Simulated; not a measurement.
Si: distorted cells

All numbers below come from an electronic-structure code, DFT PBEsol, scalar-relativistic, plane waves, PAW.

Plane waves to 420 eV, a k mesh through Γ of 16×16×16 on the computed 2-atom cell and Gaussian smearing (0.10 eV); no spin polarisation.

Reference cell:

```
Si
1.0
    -2.37137    2.37137    1.32927
     2.37137   -2.37137    1.32927
     2.37137    2.37137   -1.32927
Si
2
Direct
  0.25000 0.75000 0.50000
  0.50000 0.50000 0.00000
```

Each variant moves atoms of this cell by the vectors given, if any (Å), and then applies a symmetric strain (tensor components, Cartesian axes). The reference cell isn't relaxed at this level. Energies are per atom at zero smearing, counted from the lowest variant. Pressure is positive in compression.

1. strain (xx yy zz yz xz xy, %) 0.78 0.78 3.77 0.00 0.00 0.00
2. strain (xx yy zz yz xz xy, %) 1.32 0.73 0.28 0.00 1.00 0.00; moves: Si1 (0.012, 0.000, -0.028); Si2 (-0.012, 0.000, 0.028)
3. strain (xx yy zz yz xz xy, %) 3.00 3.00 6.06 2.67 -2.67 6.00; moves: Si1 (-0.106, -0.106, 0.000); Si2 (0.106, 0.106, 0.000)

```csv
result,ΔE (meV/atom),P (GPa),largest force (eV/Å)
A,0.0,-1.90,0.10
B,9.4,-4.41,0.00
C,192.5,-4.98,1.07
```

Problem. Which variant gave which result?

Solution. A is 2, B is 1, C is 3. The pressure falls as the cell grows: from the smallest volume to the largest the variants are 2, 1, 3.

This form isn't the element's structure at ambient conditions.

Time and hardware: 3 timed runs behind this (PBEsol single point; inputs of 2 atoms) took 12 to 39 s of wall time each, on one thread (processor not recorded). Launch command: `dft run input.yaml --threads 1 --pin off --max-ram 1331MiB --backend cpu --events-out ev --progress --plain --runs-dir out`. The program was a development build.
